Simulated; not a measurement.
A run of the program is set up as follows.

Contents of input.yaml:

```yaml
crystal:
  lattice:
    - [1.4021288975, 0.8095194964, 6.9742947559]
    - [-1.4021288975, 0.8095194964, 6.9742947559]
    - [0.0, -1.6190389928, 6.9742947559]
  atoms:
    - { symbol: Ni, position: [0.013229, 0.004947, -0.010256], spin: 0.8, spin_axis: [0.548559, 0.182436, -0.815966] }
    - { symbol: O, position: [0.371157, 0.394296, 0.369142] }
    - { symbol: O, position: [0.619657, 0.629426, 0.620926] }
kpoints:
  mp_grid: { grid: [8, 8, 8] }
scf:
  occupations: { method: cold, width: 0.01 }
hamiltonian:
  xc: blyp
  dispersion: d3bj
  pseudopotentials: { kind: all_electron, lapw: { basis_error: 0.001 } }
magnetization:
  noncollinear: true
  spin_orbit: true
output:
  forces: true
  stress: true
relax:
  f_tol: 0.005
  max_steps: 60
```

Potentials or basis: all-electron LAPW, relativistic spinors.

Launch:

```console
$ dft run input.yaml --threads 4 --pin off --max-ram 10240MiB --backend cpu --events-out ev --progress --plain --runs-dir out
```

Q: What does it give for the band gap on the k mesh?

A: 1.39 eV.

Q: Predict the net moment.

A: 0.00 μB per cell.

Q: Estimate the energy gained by relaxing.

A: 28.6 meV/atom.

Step by step:
| step | energy change (eV) | largest force (eV/Å) |
| --- | --- | --- |
| 1 | 0.0000 | 1.6932 |
| 2 | -0.0556 | 1.0348 |
| 3 | -0.0859 | 0.0139 |
| 4 | -0.0859 | 0.0137 |
| 5 | -0.0859 | 0.0013 |

Caveat: the magnetic state may not be the lowest; the starting moments weren't kept. A k mesh can miss the band edges.

Cost: the BLYP+D3(BJ) relaxation with spin-orbit coupling behind this (3 atoms in its input) took 38 min (wall time) on 4 threads of Arm Neoverse V2, with a peak memory of 4.6 GiB. The host was shared with other jobs. The program was a development build.
